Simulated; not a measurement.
# Al2O3: gradients and densities at the nuclei

Wanted: quadrupolar parameters for every site of Al2O3, with a sense of how robust they are. The cell is a computed entry of the Materials Project. Planned: a single point, then r2SCAN, then a check of width with method with shift.

Program: an electronic-structure code. Level of theory: DFT, PBE, plane-wave PAW, default files, scalar-relativistic, as far as a step names no other. These are calculated values, not measurements.

### 1 Starting point

The structure is monoclinic, space group P2_1/m (No. 11). Conventional cell: a = 7.114 Å, b = 2.914 Å, c = 13.842 Å, α = 90.00°, β = 102.88°, γ = 90.00°. Al (site symmetry m) is surrounded by 6 O at 1.86 to 1.97 Å. Al (site symmetry m) is surrounded by 4 O at 1.78 to 1.89 Å. Al (site symmetry m) has 6 O at 1.93 to 1.97 Å as nearest neighbours. Around Al (site symmetry m) lie 4 O at 1.79 to 1.83 Å. Al (site symmetry m) has 6 O at 1.79 to 2.01 Å as nearest neighbours. Al (site symmetry m) has 4 O at 1.78 to 1.92 Å as nearest neighbours. O (site symmetry m) is surrounded by 3 Al at 1.87 to 1.97 Å. O (site symmetry m) has 3 Al at 1.78 to 1.82 Å as nearest neighbours. Only part of the 15 independent sites is listed.

Structure file:

```cif
data_structure
_symmetry_space_group_name_H-M 'P2_1/m'
_symmetry_Int_Tables_number 11
_cell_length_a 7.1144
_cell_length_b 2.9137
_cell_length_c 13.8423
_cell_angle_alpha 90.000
_cell_angle_beta 102.878
_cell_angle_gamma 90.000
_cell_volume 279.73
loop_
_atom_site_label
_atom_site_type_symbol
_atom_site_symmetry_multiplicity
_atom_site_Wyckoff_symbol
_atom_site_fract_x
_atom_site_fract_y
_atom_site_fract_z
_atom_site_occupancy
Al1 Al 2 e 0.17390 0.75000 0.02784 1
Al2 Al 2 e 0.56173 0.75000 0.11274 1
Al3 Al 2 e 0.19762 0.25000 0.21273 1
Al4 Al 2 e 0.81317 0.25000 0.29761 1
Al5 Al 2 e 0.53334 0.75000 0.41227 1
Al6 Al 2 e 0.15134 0.75000 0.39757 1
O1 O 2 e 0.34210 0.25000 0.00208 1
O2 O 2 e 0.68530 0.25000 0.16778 1
O3 O 2 e 0.04103 0.25000 0.07765 1
O4 O 2 e 0.33295 0.75000 0.16030 1
O5 O 2 e 0.69487 0.75000 0.32984 1
O6 O 2 e 0.05458 0.75000 0.25680 1
O7 O 2 e 0.35776 0.25000 0.34501 1
O8 O 2 e 0.01326 0.25000 0.40677 1
O9 O 2 e 0.64610 0.25000 0.49562 1
```

### 2 Single point at the given positions

Contents of input.yaml:

```yaml
crystal:
  lattice:
    - [7.114438, 0.0, 0.0]
    - [0.0, 2.913709, 0.0]
    - [-3.085046, 0.0, 13.49418]
  atoms:
    - { symbol: Al, position: [0.173902, 0.75, 0.027844] }
    - { symbol: Al, position: [0.56173, 0.75, 0.112743] }
    - { symbol: Al, position: [0.197621, 0.25, 0.212733] }
    - { symbol: Al, position: [0.81317, 0.25, 0.297612] }
    - { symbol: Al, position: [0.53334, 0.75, 0.412266] }
    - { symbol: Al, position: [0.151336, 0.75, 0.39757] }
    - { symbol: Al, position: [0.848664, 0.25, 0.60243] }
    - { symbol: Al, position: [0.46666, 0.25, 0.587734] }
    - { symbol: Al, position: [0.18683, 0.75, 0.702388] }
    - { symbol: Al, position: [0.802379, 0.75, 0.787267] }
    - { symbol: Al, position: [0.43827, 0.25, 0.887257] }
    - { symbol: Al, position: [0.826098, 0.25, 0.972156] }
    - { symbol: O, position: [0.3421, 0.25, 0.002084] }
    - { symbol: O, position: [0.685303, 0.25, 0.167777] }
    - { symbol: O, position: [0.041029, 0.25, 0.07765] }
    - { symbol: O, position: [0.332954, 0.75, 0.160302] }
    - { symbol: O, position: [0.694871, 0.75, 0.329845] }
    - { symbol: O, position: [0.054582, 0.75, 0.256798] }
    - { symbol: O, position: [0.357763, 0.25, 0.345008] }
    - { symbol: O, position: [0.013262, 0.25, 0.406773] }
    - { symbol: O, position: [0.646096, 0.25, 0.495616] }
    - { symbol: O, position: [0.353904, 0.75, 0.504384] }
    - { symbol: O, position: [0.986738, 0.75, 0.593227] }
    - { symbol: O, position: [0.642237, 0.75, 0.654992] }
    - { symbol: O, position: [0.945418, 0.25, 0.743202] }
    - { symbol: O, position: [0.305129, 0.25, 0.670155] }
    - { symbol: O, position: [0.667046, 0.25, 0.839698] }
    - { symbol: O, position: [0.958971, 0.75, 0.92235] }
    - { symbol: O, position: [0.314697, 0.75, 0.832223] }
    - { symbol: O, position: [0.6579, 0.75, 0.997916] }
kpoints:
  mp_grid: { grid: [4, 8, 2] }
scf:
  occupations: { method: fermi_dirac, width: 0.02 }
hamiltonian:
  xc: pbe
  pseudopotentials: { kind: paw }
output:
  forces: true
  stress: true
  populations: true
  efg:
    quadrupole_moments_barn: { Al: 0.1466, O: -0.02558 }
    contact_densities: true
  write_density: true
  write_potential: true
  elf: true
  volumetric_format: npy
```

On the command line:

```console
$ dft run input.yaml --threads 1 --pin off --max-ram 2560MiB --backend cpu --events-out ev --progress --plain --runs-dir out
```

Output:

```text
Warning: RAYON_NUM_THREADS=1 ignored (pool sized by the plan → 1); use --threads N
Engine: dft, x86_64-unknown-linux-gnu
Pseudopotentials: kind: paw
Pseudopotential: Al, paw, valence charge 3, recommended cutoff 420 eV (normal), Al.paw
Pseudopotential: O, paw, valence charge 6, recommended cutoff 420 eV (normal), O.paw
Functional definition: PBE
  parameter kappa = 0.804
  parameter beta = 0.06672455060314922
  exchange = pbe_x(kappa = kappa, mu = beta*pi^2/3)
  correlation = pbe_c(beta = beta)
Crystal: 30 atoms, lattice volume = 279.726 Å³
Basis set: ecut = 420 eV, 5443 PW (Γ), exchange–correlation on 96×40×192 points (8 copies of the dense FFT grid, shifted against one another)
Bands: 102, of which v1, the nominal top of the filled ones, is band 72 counted from 1 (71 counted from 0)
Symmetry: 4 space group operations
Space group: P21/m (ITA 11), of the structure as read, at distance tolerance 6.5e-5 Å
k-points: 30 of 64
Non-local potential: Al, projectors of the file, l = 0: 2, l = 1: 2, l = 2: 1
Non-local potential: O, projectors of the file, l = 0: 2, l = 1: 2, l = 2: 1
PAW form: soft (Blöchl's): semilocal exchange-correlation on the pseudo side does not see the compensation charge
PAW one-centre angular grid: Al, 110 points (default); XC on 64 Gauss nodes
PAW one-centre angular grid: O, 110 points (default); XC on 64 Gauss nodes
Initial density: superposition of atomic densities (neutral atoms: chi_scale 0, normalization atom), corrected by the library's trained network
Initial wavefunctions: pseudopotential atomic-orbital guess
Functional: x = pbe(κ = 0.804, μ = 0.2195149727645171), c = pbe(β = 0.06672455060314922)
SCF iter   1: F=—  HF=-16706.177760 eV  |F-HF|=—  |Δ(HF+E_count)|=         —  Δρ=2.54e-3  dr2=4.88e-2  ethr=1.77e-3  ⟨swp⟩=7.0  Hψ=14627  notcnv=0  defer=327
preconditioner: auto → Resta (q_TF=auto, 2.442 Å⁻¹)  ε∞=3.6  [insulator: Δε(μ)=4.805 eV  Ē_g=16.650 eV  σ=0.020 eV  W_gap=1.00  n_scr=70 (ndim 8)  ℏωp=26.6 eV  f_vac=0.005  D(μ)=0.00/eV (n_scr^D=0)  ε∞_Penn≈3.6]
SCF iter   2: F=—  HF=-16706.173590 eV  |F-HF|=—  |Δ(HF+E_count)|=   4.17e-3  Δρ=1.33e-3  dr2=2.15e-2  ethr=3.39e-5  ⟨swp⟩=2.8  Hψ=5579  notcnv=0  defer=728
SCF iter   3: F=—  HF=-16706.169041 eV  |F-HF|=—  |Δ(HF+E_count)|=   4.55e-3  Δρ=5.09e-4  dr2=1.89e-3  ethr=1.49e-5  ⟨swp⟩=2.2  Hψ=3653  notcnv=0  defer=728
SCF iter   4: F=—  HF=-16706.168514 eV  |F-HF|=—  |Δ(HF+E_count)|=   5.27e-4  Δρ=2.22e-4  dr2=2.21e-4  ethr=1.31e-6  ⟨swp⟩=2.1  Hψ=3767  notcnv=0  defer=728
SCF iter   5: F=—  HF=-16706.168467 eV  |F-HF|=—  |Δ(HF+E_count)|=   4.75e-5  Δρ=4.64e-5  dr2=1.16e-5  ethr=1.53e-7  ⟨swp⟩=2.2  Hψ=3822  notcnv=0  defer=728
SCF iter   6: F=—  HF=-16706.168017 eV  |F-HF|=—  |Δ(HF+E_count)|=   4.50e-4  Δρ=1.52e-5  dr2=1.01e-6  ethr=8.04e-9  ⟨swp⟩=2.0  Hψ=4714  notcnv=0  defer=728
SCF iter   7: F=-16706.168016 eV  HF=-16706.168016 eV  |F-HF|=6.44e-8  |Δ(HF+E_count)|=   1.54e-7  Δρ=6.35e-6  dr2=8.80e-8  ethr=6.94e-11  ⟨swp⟩=22.1  Hψ=28985  notcnv=0
SCF 1 converged in 7 iterations: F = -16706.168016 eV  dr2 = 8.80e-8
SCF converged after 7 iterations
Free energy (F): -16706.168016 eV
Harris-Foulkes:  -16706.168016 eV  (|F-HF|=6.44e-8)
Internal energy: -16706.168016 eV  (E = F + TS)
E sigma→0 (E₀):  -16706.168016 eV
Fermi energy:    9.208328 eV
--- Per-component energies (eV) ---
  E_band       = 44.919120
  E_kinetic    = 3524.751080
  E_local      = -6441.838049  (includes V_loc(G=0)·N_el)
  E_nonlocal   = 972.331927
  E_hartree    = 2383.981709
  E_xc         = -1833.422701
  E_vxc        = -2081.049712  (∫ρ·V_xc dr)
  E_paw        = -8462.674740  (= ΣΔE_a)
  E_vpaw       = -697.270570  (= ΣTr[D̂ρ^β])
  E_aug_tail   = 0.045519  (compensation charges beyond the density's cutoff)
  E_ewald      = -6849.342761
  E_smearing   = -0.000000  (= −TS)
  E_closure    = -0.000000  (closes the sum)
  Σ components = -16706.168016   (vs F -16706.168016, Δ=0.00e0)
--- Forces (eV/Å), atoms counted from 1 ---
  atom   1  Al    -0.00194583     0.00000000    -0.03281488
  atom   2  Al     0.00105982    -0.00000000     0.00904747
  atom   3  Al     0.00725325     0.00000000    -0.00604295
  atom   4  Al     0.02896084    -0.00000000     0.00747169
  atom   5  Al     0.01481081     0.00000000    -0.02763680
  atom   6  Al    -0.04280281     0.00000000    -0.07203799
  atom   7  Al     0.04280281    -0.00000000     0.07203799
  atom   8  Al    -0.01481081    -0.00000000     0.02763680
  atom   9  Al    -0.02896084     0.00000000    -0.00747169
  atom  10  Al    -0.00725325    -0.00000000     0.00604295
  atom  11  Al    -0.00105982     0.00000000    -0.00904747
  atom  12  Al     0.00194583    -0.00000000     0.03281488
  atom  13  O      0.00107020     0.00000000    -0.04911115
  atom  14  O      0.00117420     0.00000000    -0.01186304
  atom  15  O      0.03221073     0.00000000    -0.00734065
  atom  16  O      0.02924741     0.00000000    -0.01842054
  atom  17  O     -0.02662660    -0.00000000     0.02483198
  atom  18  O      0.03346285     0.00000000    -0.00181775
  atom  19  O      0.06602224     0.00000000    -0.00043739
  atom  20  O      0.01423254    -0.00000000     0.01757324
  atom  21  O     -0.00401827     0.00000000    -0.01271917
  atom  22  O      0.00401827    -0.00000000     0.01271917
  atom  23  O     -0.01423254     0.00000000    -0.01757324
  atom  24  O     -0.06602224    -0.00000000     0.00043739
  atom  25  O     -0.03346285    -0.00000000     0.00181775
  atom  26  O      0.02662660     0.00000000    -0.02483198
  atom  27  O     -0.02924741    -0.00000000     0.01842054
  atom  28  O     -0.03221073    -0.00000000     0.00734065
  atom  29  O     -0.00117420    -0.00000000     0.01186304
  atom  30  O     -0.00107020    -0.00000000     0.04911115
  max |Σ_I F_I| component: 1.39e-17 eV/Å
--- Stress (GPa, compression-positive) ---
        0.153561       0.000000       0.016066
        0.000000      -0.028607       0.000000
        0.016100       0.000000       0.202659
  P = ⅓ Tr σ = 0.1092 GPa (1.092 kbar)
--- PAW observables at the nuclei: V_zz in 10²¹ V/m², potentials from the cell's mean, atoms counted from 1 ---
  atom   1  Al V_zz =    +1.284220   η = 0.9571   by run symmetry: allowed   C_q = +4.5523 MHz
            electrostatic potential = -1229.722179 V   contact ρ = 10078.498091 e/Å³
  atom   2  Al V_zz =    +2.528919   η = 0.0092   by run symmetry: allowed   C_q = +8.9644 MHz
            electrostatic potential = -1229.883914 V   contact ρ = 10079.492415 e/Å³
  atom   3  Al V_zz =    +0.675943   η = 0.5506   by run symmetry: allowed   C_q = +2.3961 MHz
            electrostatic potential = -1229.536909 V   contact ρ = 10078.200858 e/Å³
  atom   4  Al V_zz =    +3.372406   η = 0.7175   by run symmetry: allowed   C_q = +11.9544 MHz
            electrostatic potential = -1230.315519 V   contact ρ = 10079.398167 e/Å³
  atom   5  Al V_zz =    -1.757402   η = 0.3549   by run symmetry: allowed   C_q = -6.2296 MHz
            electrostatic potential = -1229.838736 V   contact ρ = 10078.380172 e/Å³
  atom   6  Al V_zz =    +3.062039   η = 0.1656   by run symmetry: allowed   C_q = +10.8542 MHz
            electrostatic potential = -1230.499061 V   contact ρ = 10079.549072 e/Å³
  atom   7  Al V_zz =    +3.062039   η = 0.1656   by run symmetry: allowed   C_q = +10.8542 MHz
            electrostatic potential = -1230.499061 V   contact ρ = 10079.549072 e/Å³
  atom   8  Al V_zz =    -1.757402   η = 0.3549   by run symmetry: allowed   C_q = -6.2296 MHz
            electrostatic potential = -1229.838736 V   contact ρ = 10078.380172 e/Å³
  atom   9  Al V_zz =    +3.372406   η = 0.7175   by run symmetry: allowed   C_q = +11.9544 MHz
            electrostatic potential = -1230.315519 V   contact ρ = 10079.398167 e/Å³
  atom  10  Al V_zz =    +0.675943   η = 0.5506   by run symmetry: allowed   C_q = +2.3961 MHz
            electrostatic potential = -1229.536909 V   contact ρ = 10078.200858 e/Å³
  atom  11  Al V_zz =    +2.528919   η = 0.0092   by run symmetry: allowed   C_q = +8.9644 MHz
            electrostatic potential = -1229.883914 V   contact ρ = 10079.492415 e/Å³
  atom  12  Al V_zz =    +1.284220   η = 0.9571   by run symmetry: allowed   C_q = +4.5523 MHz
            electrostatic potential = -1229.722179 V   contact ρ = 10078.498091 e/Å³
  atom  13  O  V_zz =    -2.223470   η = 0.6168   by run symmetry: allowed   C_q = +1.3753 MHz
            electrostatic potential = -623.681704 V   contact ρ = 2155.490400 e/Å³
  atom  14  O  V_zz =    -6.233903   η = 0.4001   by run symmetry: allowed   C_q = +3.8558 MHz
            electrostatic potential = -624.153878 V   contact ρ = 2154.088586 e/Å³
  atom  15  O  V_zz =    +2.747265   η = 0.5162   by run symmetry: allowed   C_q = -1.6992 MHz
            electrostatic potential = -624.045205 V   contact ρ = 2154.822580 e/Å³
  atom  16  O  V_zz =    +3.579172   η = 0.4600   by run symmetry: allowed   C_q = -2.2138 MHz
            electrostatic potential = -623.834942 V   contact ρ = 2154.907726 e/Å³
  atom  17  O  V_zz =    -6.682587   η = 0.4378   by run symmetry: allowed   C_q = +4.1333 MHz
            electrostatic potential = -624.459053 V   contact ρ = 2153.806837 e/Å³
  atom  18  O  V_zz =    -3.050532   η = 0.0303   by run symmetry: allowed   C_q = +1.8868 MHz
            electrostatic potential = -624.068634 V   contact ρ = 2155.656877 e/Å³
  atom  19  O  V_zz =    -3.503903   η = 0.3602   by run symmetry: allowed   C_q = +2.1672 MHz
            electrostatic potential = -623.984106 V   contact ρ = 2155.557074 e/Å³
  atom  20  O  V_zz =    -4.224291   η = 0.1807   by run symmetry: allowed   C_q = +2.6128 MHz
            electrostatic potential = -624.699320 V   contact ρ = 2154.777077 e/Å³
  atom  21  O  V_zz =    +2.920325   η = 0.6932   by run symmetry: allowed   C_q = -1.8063 MHz
            electrostatic potential = -623.898538 V   contact ρ = 2154.579548 e/Å³
  atom  22  O  V_zz =    +2.920325   η = 0.6932   by run symmetry: allowed   C_q = -1.8063 MHz
            electrostatic potential = -623.898538 V   contact ρ = 2154.579548 e/Å³
  atom  23  O  V_zz =    -4.224291   η = 0.1807   by run symmetry: allowed   C_q = +2.6128 MHz
            electrostatic potential = -624.699320 V   contact ρ = 2154.777077 e/Å³
  atom  24  O  V_zz =    -3.503903   η = 0.3602   by run symmetry: allowed   C_q = +2.1672 MHz
            electrostatic potential = -623.984106 V   contact ρ = 2155.557074 e/Å³
  atom  25  O  V_zz =    -3.050532   η = 0.0303   by run symmetry: allowed   C_q = +1.8868 MHz
            electrostatic potential = -624.068634 V   contact ρ = 2155.656877 e/Å³
  atom  26  O  V_zz =    -6.682587   η = 0.4378   by run symmetry: allowed   C_q = +4.1333 MHz
            electrostatic potential = -624.459053 V   contact ρ = 2153.806837 e/Å³
  atom  27  O  V_zz =    +3.579172   η = 0.4600   by run symmetry: allowed   C_q = -2.2138 MHz
            electrostatic potential = -623.834942 V   contact ρ = 2154.907726 e/Å³
  atom  28  O  V_zz =    +2.747265   η = 0.5162   by run symmetry: allowed   C_q = -1.6992 MHz
            electrostatic potential = -624.045205 V   contact ρ = 2154.822580 e/Å³
  atom  29  O  V_zz =    -6.233903   η = 0.4001   by run symmetry: allowed   C_q = +3.8558 MHz
            electrostatic potential = -624.153878 V   contact ρ = 2154.088586 e/Å³
  atom  30  O  V_zz =    -2.223470   η = 0.6168   by run symmetry: allowed   C_q = +1.3753 MHz
            electrostatic potential = -623.681704 V   contact ρ = 2155.490400 e/Å³
--- Band table (eV; the first three rows and the last of 30) ---
  k-point 0: bands = ["-12.3541", "-12.1037", "-11.7572", "-11.2210", "-11.1941", "-11.0588", "-10.9650", "-10.5836", "-10.5772", "-10.4355", "-10.2378", "-10.1532", "-10.1305", "-9.9336", "-9.8864", "-9.7329", "-9.5003", "-9.4754", "0.4207", "0.5913", "1.0040", "1.0047", "1.0742", "1.2829", "1.4422", "1.5723", "1.8908", "2.2489", "2.5279", "2.7950", "2.8932", "3.0167", "3.0484", "3.4379", "3.7334", "3.7630", "3.8592", "3.9660", "4.0830", "4.2235", "4.2444", "4.3646", "4.3969", "4.4933", "4.6072", "4.6201", "4.6584", "4.8119", "4.8993", "4.9431", "5.0710", "5.1140", "5.1323", "5.2890", "5.3140", "5.3191", "5.4185", "5.4331", "5.5651", "5.5991", "5.6202", "5.8469", "5.9634", "5.9716", "6.0005", "6.1653", "6.2471", "6.2833", "6.3551", "6.5492", "6.8192", "6.8587", "11.5423", "12.9172", "13.0814", "14.0889", "14.4374", "14.4482", "15.2848", "15.3951", "15.3991", "15.4073", "15.7808", "15.7892", "16.0391", "16.1043", "16.1323", "16.5010", "16.6509", "16.8504", "17.2400", "17.3075", "17.4773", "18.1157", "18.1888", "18.5401", "18.6963", "19.1617", "19.2947", "19.7354", "19.7673", "20.0151"]
[... 3 lines left out ...]
--- Löwdin populations: 30 sites ---
  site symbol       q [e]
     0     Al      1.7278
     1     Al      1.6712
     2     Al      1.7357
     3     Al      1.6659
     4     Al      1.7170
     5     Al      1.6896
     6     Al      1.6896
     7     Al      1.7170
     8     Al      1.6659
     9     Al      1.7357
    10     Al      1.6712
    11     Al      1.7278
    12      O      6.7774
    13      O      6.8329
    14      O      6.7947
    15      O      6.7876
    16      O      6.8383
    17      O      6.7833
    18      O      6.7725
    19      O      6.8264
    20      O      6.7930
    21      O      6.7930
    22      O      6.8264
    23      O      6.7725
    24      O      6.7833
    25      O      6.8383
    26      O      6.7876
    27      O      6.7947
    28      O      6.8329
    29      O      6.7774
  spilling = 0.008149 (of n_electrons = 144.000000)
```

It took 38 s on 1 thread of AMD EPYC 9R45 (Zen 5), shared host; peak memory 1 GiB.

At the end: gap on the mesh 4.68 eV, largest force 0.084 eV/Å, pressure 0.1 GPa.

The printed gradients, by site: the first 14 of 15.

| site | atoms | first shell | V_zz (10²¹ V/m²) | η | C_Q (MHz) |
| --- | --- | --- | --- | --- | --- |
| Al1 | 1, 12 | 6 O at 1.86–1.97 Å | 1.28 | 0.96 | 4.55 (²⁷Al) |
| Al2 | 2, 11 | 4 O at 1.78–1.89 Å; also 3 O at 2.42–2.94 Å | 2.53 | 0.01 | 8.96 (²⁷Al) |
| Al3 | 3, 10 | 6 O at 1.93–1.97 Å | 0.68 | 0.55 | 2.40 (²⁷Al) |
| Al4 | 4, 9 | 4 O at 1.79–1.83 Å; also 2 O at 2.41 Å | 3.37 | 0.72 | 12.0 (²⁷Al) |
| Al5 | 5, 8 | 6 O at 1.79–2.01 Å | -1.76 | 0.35 | -6.23 (²⁷Al) |
| Al6 | 6, 7 | 6 O at 1.78–2.30 Å | 3.06 | 0.17 | 10.9 (²⁷Al) |
| O13 | 13, 30 | 5 Al at 1.87–2.42 Å | -2.22 | 0.62 | 1.38 (¹⁷O) |
| O14 | 14, 29 | 3 Al at 1.78–1.82 Å; also 1 Al at 3.09 Å | -6.23 | 0.40 | 3.86 (¹⁷O) |
| O15 | 15, 28 | 4 Al at 1.86–1.95 Å | 2.75 | 0.52 | -1.70 (¹⁷O) |
| O16 | 16, 27 | 4 Al at 1.89–1.97 Å | 3.58 | 0.46 | -2.21 (¹⁷O) |
| O17 | 17, 26 | 3 Al at 1.79 Å; also 2 Al at 2.94–3.17 Å | -6.68 | 0.44 | 4.13 (¹⁷O) |
| O18 | 18, 25 | 5 Al at 1.92–2.41 Å | -3.05 | 0.03 | 1.89 (¹⁷O) |
| O19 | 19, 24 | 5 Al at 1.93–2.30 Å | -3.50 | 0.36 | 2.17 (¹⁷O) |
| O20 | 20, 23 | 3 Al at 1.78–1.83 Å; also 2 Al at 3.18–3.24 Å | -4.22 | 0.18 | 2.61 (¹⁷O) |

C_Q = eQV_zz/h, which is 24.18 MHz for Q = 1 b and V_zz = 10²¹ V/m²; η = (V_xx − V_yy)/V_zz. Quadrupole moments are those of Pyykkö's year-2017 table.

Direction of the V_zz axis (Cartesian unit vector):

```csv
site,atom,x,y,z
Al2,2,0.60,0.00,0.80
Al3,3,1.00,0.00,-0.07
Al4,4,0.87,0.00,-0.50
Al5,5,0.76,0.00,-0.65
Al6,6,0.81,0.00,-0.59
O13,13,0.31,0.00,0.95
O14,14,0.80,0.00,-0.59
O15,15,0.59,0.00,0.81
O16,16,0.81,0.00,-0.58
```

Density in a lattice plane of the grid's cell (edges 7.11 and 13.84 Å, at 0.250 of the third edge), which holds Al and O.

Values in e/Å³, 12 rows by 6 columns:
```
0.09 0.04 0.28 0.07 0.37 0.17
0.12 0.03 0.16 0.26 7.23 0.18
4.48 0.09 0.25 0.06 0.14 0.71
0.22 0.40 6.44 0.13 0.12 0.30
0.13 0.07 0.21 0.06 0.27 0.06
0.08 0.05 0.12 0.32 7.17 0.10
6.97 0.30 0.27 0.22 0.19 0.09
0.43 0.14 6.47 0.24 0.12 0.10
0.11 0.10 0.20 0.03 0.24 0.15
0.11 0.16 0.14 0.11 7.04 0.22
5.41 0.56 0.19 0.14 0.19 0.07
0.34 0.19 7.43 0.21 0.15 0.06
```
Columns run along the first of these edges and rows up along the second, over one cell in 6 and 12 even steps from the bottom left corner. Atoms in the plane (fractional): Al at (0.20, 0.21), Al at (0.81, 0.30), Al at (0.85, 0.60), Al at (0.47, 0.59), Al at (0.44, 0.89), Al at (0.83, 0.97), O at (0.34, 0.00), O at (0.69, 0.17), O at (0.04, 0.08), O at (0.36, 0.35), O at (0.01, 0.41), O at (0.65, 0.50), O at (0.95, 0.74), O at (0.31, 0.67), O at (0.67, 0.84).

ELF in the same plane.

Ten even steps from ' ' (0.00) to '@' (0.86):
```
    ::%%@@@@......      
        ..    **%%@@::  
            ==@@==@@::  
@@++        --@@@@##..%%
%%##  ::==::  ..::  %%**
%%::--@@%%@@..      %%@@
..  **%%%%@@  ......::--
..  ::####    ....      
            ..%%@@@@..  
..::        ==@@==@@::  
@@@@==      ::@@@@==  ##
--@@==::%%%%::..    ::@@
%%++..%%++%%**      ..@@
..  ..%%@@%%..  ..    ..
....  ..==..    --++::..
        ..    ##@@@@**  
++%%==..    ::@@++@@==  
@@%%**    ....++##==  ##
%%@@==--%%@@--      ..@@
==::..@@::@@--  ..    ::
```
Columns run along the first of these edges and rows up along the second, over one cell in 12 and 20 even steps from the bottom left corner. Atoms in the plane (fractional): Al at (0.20, 0.21), Al at (0.81, 0.30), Al at (0.85, 0.60), Al at (0.47, 0.59), Al at (0.44, 0.89), Al at (0.83, 0.97), O at (0.34, 0.00), O at (0.69, 0.17), O at (0.04, 0.08), O at (0.36, 0.35), O at (0.01, 0.41), O at (0.65, 0.50), O at (0.95, 0.74), O at (0.31, 0.67), O at (0.67, 0.84).

Both are smooth fields of the valence electrons: close to the nuclei they are not physical.

The highest ELF values outside the cores: 0.87 beside O, off the lines to its neighbours, 0.6 Å from O; 0.87 on the O–Al line, 0.7 Å from O; 0.86 in the shell around O, 0.6 Å from O.

(Continued in part 2 of 3.)
